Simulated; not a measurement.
CaCl$_{2}$: ab initio molecular dynamics

Computed with an electronic-structure code, DFT PBE, scalar-relativistic, plane waves, PAW. The runs took a 420 eV cutoff, a shifted (0.5, 0.5, 0.0 steps) 2×2×1 mesh and Fermi–Dirac smearing (0.02 eV). The mesh is coarse. No spin polarisation.

18 atoms, starting at 1.00 times the perfect crystal's volume (space group P4_2/mnm, not the usual structure, the cell as given, not relaxed at this level); Langevin thermostat and barostat at 200 K (friction 0.05 fs⁻¹), target pressure 2 GPa; 47 steps of 1.5 fs. The run is short and not equilibrated. The steps keep the starting cell's plane waves.

First frame:

```yaml
crystal:
  lattice:
    - [0.00000, -6.40524, 4.18433]
    - [-6.40524, 0.00000, 4.18433]
    - [-6.40524, -6.40524, -4.18433]
  atoms:
    - { symbol: Ca, position: [0.33333, 0.33333, 0.16667] }
    - { symbol: Ca, position: [0.66667, 0.66667, 0.83333] }
    - { symbol: Ca, position: [0.00000, 0.00000, 0.50000] }
    - { symbol: Ca, position: [0.33333, 0.33333, 0.66667] }
    - { symbol: Ca, position: [0.66667, 0.66667, 0.33333] }
    - { symbol: Ca, position: [0.00000, 0.00000, 0.00000] }
    - { symbol: Cl, position: [0.10107, 0.10107, 0.20214] }
    - { symbol: Cl, position: [0.43440, 0.43440, 0.86880] }
    - { symbol: Cl, position: [0.76773, 0.76773, 0.53547] }
    - { symbol: Cl, position: [0.63654, 0.03013, 0.16667] }
    - { symbol: Cl, position: [0.96987, 0.36346, 0.83333] }
    - { symbol: Cl, position: [0.30320, 0.69680, 0.50000] }
    - { symbol: Cl, position: [0.23227, 0.23227, 0.46453] }
    - { symbol: Cl, position: [0.56560, 0.56560, 0.13120] }
    - { symbol: Cl, position: [0.89893, 0.89893, 0.79786] }
    - { symbol: Cl, position: [0.03013, 0.63654, 0.16667] }
    - { symbol: Cl, position: [0.36346, 0.96987, 0.83333] }
    - { symbol: Cl, position: [0.69680, 0.30320, 0.50000] }
```

* Mean temperature over the second half: 151 K
* Mean pressure over the second half (kinetic part included): 2.3 GPa
* Mean potential energy above the perfect crystal (as given, at volume ratio 1; its own run had another smearing, without effect beside its gap): 20 meV/atom
* Mean volume over the second half: 27.58 Å³/atom
* Mean-square drift of Ca from first to last step (mean shift of all atoms removed): 0.02 Å²
* Mean-square drift of Cl from first to last step (mean shift of all atoms removed): 0.02 Å²

Pair distribution functions g(r), second half of the run, up to half the cell's height:

| r (Å) | Ca-Cl | Cl-Cl |
| --- | --- | --- |
| 2.55 | 0.0 | 0.0 |
| 2.65 | 10.9 | 0.0 |
| 2.75 | 15.4 | 0.0 |
| 2.85 | 0.6 | 0.0 |
| 2.95 | 0.0 | 0.0 |
| 3.05 | 0.0 | 0.0 |
| 3.15 | 0.0 | 0.0 |
| 3.25 | 0.0 | 0.0 |
| 3.35 | 0.0 | 0.5 |
| 3.45 | 0.0 | 0.8 |

Along the run (potential energy from its first value; pressure with the kinetic part):

```
t (fs) T (K)  ΔE_pot (meV/atom) P (GPa)
   0.0    189                0.0      0.7
   1.5    181                0.1      0.8
   3.0    175                0.4      0.8
   4.5    199                0.9      0.9
   6.0    168                1.4      0.9
   7.5    201                2.2      1.1
   9.0    168                3.0      1.1
  10.5    197                4.0      1.3
  12.0    207                5.2      1.4
  13.5    222                6.5      1.5
  15.0    213                8.0      1.6
  16.5    209                9.4      1.8
  18.0    220               11.0      1.9
  19.5    261               12.6      2.0
  21.0    218               14.3      2.1
  22.5    177               15.8      2.2
  24.0    140               17.1      2.3
  25.5    137               18.4      2.4
  27.0    162               19.5      2.5
  28.5    152               20.5      2.5
  30.0    168               21.4      2.6
  31.5    189               22.0      2.6
  33.0    165               22.4      2.7
  34.5    152               22.9      2.7
  36.0    140               23.3      2.7
  37.5    127               23.6      2.7
  39.0    113               23.6      2.7
  40.5    131               23.6      2.7
  42.0    120               23.4      2.7
  43.5    104               22.9      2.6
  45.0    118               22.2      2.6
  46.5    106               21.4      2.5
  48.0    134               20.8      2.5
  49.5    158               20.2      2.4
  51.0    126               19.4      2.3
  52.5    134               18.8      2.3
  54.0    162               18.4      2.2
  55.5    167               18.2      2.2
  57.0    179               18.1      2.2
  58.5    212               17.9      2.2
  60.0    206               17.6      2.1
  61.5    216               17.3      2.1
  63.0    186               16.9      2.0
  64.5    170               16.5      2.0
  66.0    144               16.3      1.9
  67.5    151               16.3      1.9
  69.0    153               16.2      1.8
  70.5    164               16.1      1.8
```

Wall time of the runs with 18 atoms in the input: PBE single point, 2.1 s; PBE dynamics run, 65 s. They ran on 4 threads (processor not recorded). Launch command: `dft run input.yaml --threads 4 --pin off --max-ram 5120MiB --backend cpu --events-out ev --progress --plain --runs-dir out`. This isn't a like-for-like benchmark. The program was a development build.
